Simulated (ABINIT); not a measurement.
Runs of ABINIT 10.8.3 (patched build) on CaSi2. It takes space group P-3m1 (No. 164, trigonal). The conventional cell has a = 3.850 Å, b = 3.850 Å, c = 5.200 Å, α = 90.00°, β = 90.00°, γ = 120.00°. Around Ca (site symmetry -3m) lie 6 Si at 3.04 Å. Si (site symmetry 3m) is surrounded by 3 Si at 2.45 Å. Measurements of this composition are mostly on another form, of space group No. 166.

| task | level | potentials or basis | k mesh | cutoff (eV) | fine-grid cutoff | gap on the mesh (eV) | largest force (eV/Å) |
| --- | --- | --- | --- | --- | --- | --- | --- |
| band structure | PW91 | JTH PAW PBE v2.0 | 8 × 8 × 5 | 463 | 925.187 eV | none | 0.84 |
| single point | PBEsol | JTH PAW PBE v2.0 | 6 × 6 × 4 | 463 | 925.187 eV | none | 0.85 |
| single point | r2SCAN | JTH PAW PBE v2.0 | 5 × 5 × 3 | 544 | 1088.46 eV | (a) | (b) |
| band structure | BP86 | JTH PAW PBE v2.0 | 8 × 8 × 5 | 463 | 925.187 eV | none | 0.80 |

Alike in all rows: no spin polarisation; cell as given; smearing fermi-dirac 0.05 eV.

Question: Estimate the missing entries.

Answer: (a) 0.60; (b) 0.94.

Caveats: the PAW data sets were made with another functional, which shifts forces and pressure a little; an odd mesh through Γ misses points on the zone boundary, where band edges often lie (some runs).

A gap of «none» marks a metal or a gap under the smearing width.

Wall-clock times with 3 atoms in the input: PBEsol single point, 32 s; BP86 band structure, 1.8 min; PW91 band structure, 2.3 min; r2SCAN single point, 2.3 min. They ran on one thread of Arm Neoverse V1. Launch command: `abinit run.abi > log 2>&1`. Each time covers all that its run computed. The hosts were shared, so the times are rough.
